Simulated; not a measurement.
Which form of KF under pressure?

Theory: DFT PBE, scalar-relativistic, plane waves, PAW. Settings: cutoff 420 eV, Γ-centred meshes spaced at most about 0.3 Å⁻¹ (2π included), Gaussian smearing. No spin polarisation.

These are static total energies at zero pressure. All cells are relaxed at this level.

| form | space group | conventional cell | V (Å³/atom) | E over A (meV/atom) |
| --- | --- | --- | --- | --- |
| A | Fm-3m (No. 225) | a = 5.419 Å | 19.89 | 0 |
| B | Pm-3m (No. 221) | a = 3.259 Å | 17.31 | 103 |

Problem. Estimate the pressure at which B overtakes A in enthalpy, neglecting compression.

Solution. With H = E + PV and fixed volumes, the enthalpies cross at P = ΔE/(V_A − V) for a denser form of volume V). For B: 0.103 eV / 2.58 Å³ = 0.0399 eV/Å³ = 6.4 GPa. (1 eV/Å³ = 160.2 GPa.) The more open form is usually the softer one, so ΔV shrinks under load and the true crossing tends to lie higher; dense phases that weren't computed may step in before it.

Problem. How much more entropy per atom would B need to be favoured over A at 300 K and zero pressure?

Solution. ΔS = ΔE/T = 0.103 eV / 300 K, and with k_B = 8.617×10⁻⁵ eV/K that is 4.0 k_B per atom. Vibrational entropies of polymorphs differ by a few tenths of k_B per atom as a rule, so this is out of reach.

Origin: A, reached from a cell as deposited in COD, among other starts; B, reached from a Materials Project cell, among other starts. Shaken at random and relaxed again, A came back.
